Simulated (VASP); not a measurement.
# FeH2O2 (P-3m1) in VASP: notebook

One crystal, FeH2O2, is run at these levels: LDA; tasks: single point.

Everything below comes from runs of VASP 6.6.1. Logs are shortened: lines on timing, memory, paths and dates and some standing lists are left out, and cuts for length are marked.

### Step 1. The structure

Symmetry: P-3m1, No. 164, trigonal system. Conventional cell: a = 3.243 Å, b = 3.243 Å, c = 4.486 Å, α = 90.00°, β = 90.00°, γ = 120.00°. Around Fe (site symmetry -3m) lie 6 O at 2.13 Å. O (site symmetry 3m) has 1 H at 0.97 Å as nearest neighbours. H (site symmetry 3m) has 1 O at 0.97 Å as nearest neighbours.

The cell comes from a database or a generator and needn't be the stable form of this composition.

### Step 2. Single point, LDA, collinear spin, ferromagnetic start

Input file INCAR:

```
SYSTEM = FeH2O2
PREC     = Accurate       ! precision mode
ENCUT    = 550            ! plane-wave cutoff, eV
EDIFF    = 1E-6           ! SCF threshold, eV
ISMEAR   = 0              ! smearing method
SIGMA    = 0.02           ! smearing width, eV
LREAL    = .FALSE.        ! projectors in reciprocal space
LASPH    = .TRUE.         ! aspherical terms in the spheres
NELM     = 100            ! most SCF steps
ALGO     = Fast           ! electronic algorithm
ISIF     = 2              ! what is computed and relaxed
LWAVE    = .FALSE.        ! write WAVECAR
LCHARG   = .TRUE.         ! write CHGCAR
ISPIN    = 2              ! spin polarisation
MAGMOM   = 3 0 0 0 0      ! initial moments
LORBIT   = 11             ! projections on sites
LMAXMIX  = 4              ! l up to which the mixer works
GGA      = CA             ! functional
LELF     = .TRUE.         ! ELF
LVHAR    = .TRUE.       
NBANDS   = 23             ! bands
```

Input file KPOINTS:

```
regular mesh
0
G
  9 9 6
  0 0 0
```

Input file POSCAR:

```
FeH2O2
1.0
    3.2433433422      0.0000000000      0.0000000000
   -1.6216716711      2.8088177275      0.0000000000
    0.0000000000      0.0000000000      4.4856041235
Fe O H
1 2 2
Cartesian
    0.0000000000      0.0000000000      0.0000000000
    1.6216716713      0.9362725757      1.0212977773
   -0.0000000002      1.8725451518      3.4643063462
    1.6216716713      0.9362725757      1.9877647409
   -0.0000000002      1.8725451518      2.4978393826
```

Potentials or basis: VASP PAW LDA potentials, release 64 (Fe_GW, O_GW, H_GW).

Started as:

```bash
$ cat potpaw_LDA.64/Fe_GW/POTCAR potpaw_LDA.64/O_GW/POTCAR potpaw_LDA.64/H_GW/POTCAR > POTCAR
$ mpirun -np 1 vasp_std > vasp.out
```

OUTCAR:

```text
SYSTEM = FeH2O2
   PREC = Accurate
   ENCUT = 550
   EDIFF = 1E-6
   ISMEAR = 0
   LREAL = .FALSE.
   LASPH = .TRUE.
   NELM = 100
   ISIF = 2
   ISPIN = 2
   LORBIT = 11
   GGA = CA

 ion  position               nearest neighbor table
   1  0.000  0.000  0.000-   2 2.13   3 2.13   2 2.13   3 2.13   2 2.13   3 2.13
   2  0.667  0.333  0.228-   4 0.97   1 2.13   1 2.13   1 2.13
   3  0.333  0.667  0.772-   5 0.97   1 2.13   1 2.13   1 2.13
   4  0.667  0.333  0.443-   2 0.97
   5  0.333  0.667  0.557-   3 0.97

  LATTYP: Found a hexagonal cell.
 ALAT       =     3.2433433422
 C/A-ratio  =     1.3830185861

  Lattice vectors:

 A1 = (   3.2433433422,   0.0000000000,   0.0000000000)
 A2 = (  -1.6216716711,   2.8088177275,   0.0000000000)
 A3 = (   0.0000000000,   0.0000000000,   4.4856041235)

Analysis of symmetry for initial positions (statically):
=====================================================================
 Subroutine PRICEL returns:
 Original cell was already a primitive cell.

 Routine SETGRP: Setting up the symmetry group for a
 hexagonal supercell.

 Subroutine GETGRP returns: Found 12 space group operations
 (whereof 12 operations were pure point group operations)
 out of a pool of 24 trial point group operations.

The static configuration has the point symmetry D_3d.

Analysis of symmetry for dynamics (positions and initial velocities):
=====================================================================
 Subroutine PRICEL returns:
 Original cell was already a primitive cell.

 Routine SETGRP: Setting up the symmetry group for a
 hexagonal supercell.

 Subroutine GETGRP returns: Found 12 space group operations
 (whereof 12 operations were pure point group operations)
 out of a pool of 24 trial point group operations.

The dynamic configuration has the point symmetry D_3d.

Analysis of structural, dynamic, and magnetic symmetry:
=====================================================================
 Subroutine PRICEL returns:
 Original cell was already a primitive cell.

 Routine SETGRP: Setting up the symmetry group for a
 hexagonal supercell.

 Subroutine GETGRP returns: Found 12 space group operations
 (whereof 12 operations were pure point group operations)
[... 137 lines left out ...]
   LEPSILON=     F    determine dielectric tensor
   LRPA    =     F    only Hartree local field effects (RPA)
 spin polarized calculation
 RMM-DIIS sequential band-by-band and
 Gauss-broadening in eV      SIGMA  =   0.02
  energy-cutoff  :      550.00
  volume of cell :       40.86
 maximum number of plane-waves:      1229
 NGX is ok and might be reduce to    28
   NGX = 13   NGY = 13   NGZ = 17

 number of electron      22.0000005 magnetization       3.9998645

 Free energy of the ion-electron system (eV)
  ---------------------------------------------------
  ext. energy  EPLUGINS =         0.00000000
  ---------------------------------------------------
  free energy    TOTEN  =       -31.91644567 eV

  energy without entropy =      -31.91604342  energy(sigma->0) =      -31.91624454

 E-fermi :   3.5134     XC(G=0): -11.0324

 val. band max:        3.5057199451   @ k =   0.1111   0.1111   0.0000
 cond. band min:       3.5179551382   @ k =   0.1111   0.1111   0.5000
 fundamental gap:      0.0122351931
 Fermi energy:         3.5134072190

 spin component 1

 k-point     1 :       0.0000    0.0000    0.0000
  band No.  band energies     occupation
      1     -18.1995      1.00000
      2     -16.7542      1.00000
      3      -7.0413      1.00000
      4      -3.2629      1.00000
      5      -2.8083      1.00000
      6      -2.8083      1.00000
[... 613 lines left out ...]
     22      19.6363      0.00000
     23      22.1137      0.00000

 [... further k-points ...]

 spin component 2

 k-point     1 :       0.0000    0.0000    0.0000
  band No.  band energies     occupation
      1     -17.9606      1.00000
      2     -16.5114      1.00000
      3      -6.7365      1.00000
      4      -3.0489      1.00000
      5      -1.7807      1.00000
      6      -1.7807      1.00000
[... 613 lines left out ...]
     22      20.2148      0.00000
     23      22.5621      0.00000

 [... further k-points ...]

------------------------ aborting loop because EDIFF is reached ----------------------------------------

  FORCE on cell =-STRESS in cart. coord.  units (eV):
  Direction    XX          YY          ZZ          XY          YZ          ZX
  --------------------------------------------------------------------------------------
  -------------------------------------------------------------------------------------
  Total       -2.7600292     -2.7600292      0.4711528      0.0000000      0.0000000      0.0000000
  in kB     -108.2148432   -108.2148432     18.4728938      0.0000000      0.0000000      0.0000000
  external PRESSURE =     -65.9855975 kB  Pullay stress =       0.0000000 kB

 VOLUME and BASIS-vectors are now :
 -----------------------------------------------------------------------------
  energy-cutoff  :      550.00
  volume of cell :       40.86
      direct lattice vectors                 reciprocal lattice vectors
     3.243343342  0.000000000  0.000000000     0.308323817  0.178010839  0.000000000
    -1.621671671  2.808817728  0.000000000     0.000000000  0.356021678  0.000000000
     0.000000000  0.000000000  4.485604123     0.000000000  0.000000000  0.222935411

 POSITION                                       TOTAL-FORCE (eV/Angst)
 -----------------------------------------------------------------------------------
      0.00000      0.00000      0.00000        -0.000000      0.000000      0.000000
      1.62167      0.93627      1.02130         0.000000     -0.000000     -0.804040
     -0.00000      1.87255      3.46431        -0.000000      0.000000      0.804040
      1.62167      0.93627      1.98776        -0.000000      0.000000      0.793692
     -0.00000      1.87255      2.49784        -0.000000      0.000000     -0.793692
 -----------------------------------------------------------------------------------
    total drift:                                0.000000     -0.000000      0.000000

  FREE ENERGIE OF THE ION-ELECTRON SYSTEM (eV)
  ---------------------------------------------------
  free  energy   TOTEN  =       -31.9164456653 eV

  energy  without entropy=      -31.9160434168  energy(sigma->0) =      -31.91624454

 total charge

# of ion       s       p       d       f       tot
--------------------------------------------------
    1        0.282   0.348   6.019   0.022   6.670
    2        1.513   3.488   0.000   0.000   5.001
    3        1.513   3.488   0.000   0.000   5.001
    4        0.623   0.123   0.005   0.000   0.750
    5        0.623   0.123   0.005   0.000   0.750
--------------------------------------------------
tot          4.554   7.569   6.028   0.022  18.172

 magnetization (x)

# of ion       s       p       d       f       tot
--------------------------------------------------
    1        0.012   0.017   3.521   0.001   3.551
    2        0.020   0.126   0.000   0.000   0.145
    3        0.020   0.126   0.000   0.000   0.145
    4        0.002   0.003   0.000   0.000   0.005
    5        0.002   0.003   0.000   0.000   0.005
--------------------------------------------------
tot          0.054   0.275   3.521   0.001   3.851
```

stdout:

```text
POSCAR found type information on POSCAR FeO H
 POSCAR found :  3 types and       5 ions
 scaLAPACK will be used
 LDA part: xc-table for (Slater(with rela. corr.)+CA(PZ))
 , standard interpolation
 POSCAR, INCAR and KPOINTS ok, starting setup
 FFT: planning ... GRIDC
 FFT: planning ... GRID_SOFT
 FFT: planning ... GRID
 WAVECAR not read
 entering main loop
```

It took 2.3 min on 1 thread of Intel Xeon Platinum 8488C (Sapphire Rapids), shared host; peak memory 0.25 GiB.

Results:

```
Free energy                                           : -31.9164 eV
Pressure                                              : -6.6 GPa
Largest force                                         : 0.804 eV/Å
Band gap on the k mesh                                : none (metal or under the smearing width)
Net moment                                            : 4.00 μB per cell
Site moments                                          : Fe +3.55; O +0.14; H +0.01 μB
Valence electrons inside the program's atomic spheres : Fe 6.67; O 5.00; H 0.75
```

Forces on the atoms (eV/Å):
```
Fe   0.000  0.000  0.000
O    0.000  0.000 -0.804
O    0.000  0.000  0.804
H    0.000  0.000  0.794
H    0.000  0.000 -0.794
```

Stress tensor (GPa, compression positive):
```
-10.82   0.00   0.00
  0.00 -10.82   0.00
  0.00   0.00   1.85
```

Caveat: a cell with one magnetic atom can't hold antiferromagnetic order, which such compounds often take; semilocal functionals often make such compounds metallic where correlation or magnetic order opens a gap, which also shifts bond lengths.

### Step 3. Single point, LDA, collinear spin, ferromagnetic start

Input file run.py:

```python
from ase import Atoms
from ase.calculators.vasp import Vasp
from ase.dft.bandgap import bandgap

atoms = Atoms(
    ['Fe', 'O', 'O', 'H', 'H'],
    cell=[[3.2433433422, 0.0, 0.0], [-1.6216716711, 2.8088177275, 0.0], [0.0, 0.0, 4.4856041235]],
    scaled_positions=[[0.0, 0.0, 0.0], [0.6666666667, 0.3333333333, 0.22768344], [0.3333333333, 0.6666666667, 0.77231656], [0.6666666667, 0.3333333333, 0.44314315], [0.3333333333, 0.6666666667, 0.55685685]],
    pbc=True,
)
atoms.set_initial_magnetic_moments([3.0, 0.0, 0.0, 0.0, 0.0])
calc = Vasp(
    directory='calc',
    xc='lda',
    pp='LDA',
    setups={'base': 'minimal', 'Fe': '_GW', 'O': '_GW', 'H': '_GW'},
    prec='Accurate',
    encut=550,
    ediff=1e-06,
    ismear=0,
    sigma=0.02,
    lreal=False,
    lasph=True,
    nelm=120,
    algo='Normal',
    isif=2,
    lwave=False,
    lcharg=True,
    ispin=2,
    lorbit=11,
    lmaxmix=4,
    lelf=True,
    lvhar=True,
    kpts=[9, 9, 6],
    gamma=True,
)
atoms.calc = calc

print('energy (eV):', atoms.get_potential_energy())
print('free energy (eV):', atoms.get_potential_energy(force_consistent=True))
print('forces (eV/A):')
print(atoms.get_forces())
print('stress (eV/A^3, Voigt):', atoms.get_stress())
print('Fermi level (eV):', calc.get_fermi_level())
print('moment (muB):', atoms.get_magnetic_moment())
print('site moments (muB):', atoms.get_magnetic_moments())
gap, top, bottom = bandgap(calc)
print('band gap (eV):', gap, 'from (spin, k, band)', top, 'to', bottom)
```

Potentials or basis: VASP PAW LDA potentials, release 64 (Fe_GW, O_GW, H_GW).

Started as:

```bash
$ python run.py
```

Log:

```text
energy (eV): -31.91624457
free energy (eV): -31.91644565
forces (eV/A):
[[ 0.          0.          0.        ]
 [-0.          0.         -0.80476818]
 [ 0.         -0.          0.80476818]
 [ 0.          0.          0.79403638]
 [ 0.         -0.         -0.79403638]]
stress (eV/A^3, Voigt): [ 0.06753288  0.06753288 -0.01147104 -0.         -0.         -0.        ]
Fermi level (eV): 3.51352678
moment (muB): 3.9998821
site moments (muB): [3.551 0.145 0.145 0.005 0.005]
band gap (eV): 0.0 from (spin, k, band) (None, None, None) to (None, None, None)
```

OUTCAR:

```text
ENCUT = 550.000000
   EDIFF = 1.00e-06
   PREC = Accurate
   ISIF = 2
   ISMEAR = 0
   ISPIN = 2
   LORBIT = 11
   NELM = 120
   LASPH = .TRUE.
   LREAL = .FALSE.

 ion  position               nearest neighbor table
   1  0.000  0.000  0.000-   2 2.13   3 2.13   3 2.13   2 2.13   2 2.13   3 2.13
   2  0.667  0.333  0.228-   4 0.97   1 2.13   1 2.13   1 2.13
   3  0.333  0.667  0.772-   5 0.97   1 2.13   1 2.13   1 2.13
   4  0.667  0.333  0.443-   2 0.97
   5  0.333  0.667  0.557-   3 0.97

[... 1207 lines left out ...]
 -----------------------------------------------------------------------------------
    total drift:                                0.000000      0.000000      0.000000

  FREE ENERGIE OF THE ION-ELECTRON SYSTEM (eV)
  ---------------------------------------------------
  free  energy   TOTEN  =       -31.9164456486 eV

  energy  without entropy=      -31.9160435009  energy(sigma->0) =      -31.91624457

 total charge

# of ion       s       p       d       f       tot
--------------------------------------------------
    1        0.282   0.348   6.019   0.022   6.670
    2        1.513   3.488   0.000   0.000   5.001
    3        1.513   3.488   0.000   0.000   5.001
    4        0.623   0.123   0.005   0.000   0.750
    5        0.623   0.123   0.005   0.000   0.750
--------------------------------------------------
tot          4.554   7.569   6.028   0.022  18.172

 magnetization (x)

# of ion       s       p       d       f       tot
--------------------------------------------------
    1        0.012   0.017   3.521   0.001   3.551
    2        0.020   0.126   0.000   0.000   0.145
    3        0.020   0.126   0.000   0.000   0.145
    4        0.002   0.003   0.000   0.000   0.005
    5        0.002   0.003   0.000   0.000   0.005
--------------------------------------------------
tot          0.054   0.275   3.521   0.001   3.851
```

INCAR:

```text
ENCUT = 550.000000
SIGMA = 0.020000
EDIFF = 1.00e-06
ALGO = Normal
PREC = Accurate
ISIF = 2
ISMEAR = 0
ISPIN = 2
LMAXMIX = 4
LORBIT = 11
NELM = 120
LASPH = .TRUE.
LCHARG = .TRUE.
LELF = .TRUE.
LVHAR = .TRUE.
LWAVE = .FALSE.
LREAL = .FALSE.
MAGMOM = 1*3.0000 4*0.0000
```

Run time: 2 min. Hardware: 1 thread of Intel Xeon Platinum 8488C (Sapphire Rapids), shared host; peak memory 0.23 GiB.

Results:

| Property | Result |
| --- | --- |
| Free energy | -31.9164 eV |
| Pressure | -6.6 GPa |
| Largest force | 0.805 eV/Å |
| Band gap on the k mesh | none (metal or under the smearing width) |
| Net moment | 4.00 μB per cell |
| Site moments | Fe +3.55; O +0.14; H +0.01 μB |
| Valence electrons inside the program's atomic spheres | Fe 6.67; O 5.00; H 0.75 |

Forces in eV/Å, atoms in the order of the input:
```
Fe   0.000  0.000  0.000
O    0.000  0.000 -0.805
O    0.000  0.000  0.805
H    0.000  0.000  0.794
H    0.000  0.000 -0.794
```

Stress tensor (GPa, compression positive):
```
-10.82   0.00   0.00
  0.00 -10.82   0.00
  0.00   0.00   1.84
```

Levels at points of the mesh, in eV from the Fermi level:
Spin up:
```csv
k point,band 10,band 11,band 12,band 13,band 14,band 15,band 16,band 17
"(0.00, 0.00, 0.00)",-3.11,-2.65,-0.96,-0.96,0.46,4.18,8.95,12.32
"(0.00, 0.00, 0.50)",-3.13,-2.70,-0.77,-0.77,2.40,4.26,8.71,9.62
```
Spin down:
```
           k point  band 6  band 7  band 8  band 9  band 10  band 11  band 12  band 13
(0.00, 0.00, 0.00)   -5.29   -3.56   -3.56   -0.08    -0.03    -0.03     0.98     1.78
(0.00, 0.00, 0.50)   -5.14   -3.79   -3.79   -0.07    -0.07    -0.04     1.94     1.94
```

Caveat: a cell with one magnetic atom can't hold antiferromagnetic order, which such compounds often take; semilocal functionals often make such compounds metallic where correlation or magnetic order opens a gap, which also shifts bond lengths.
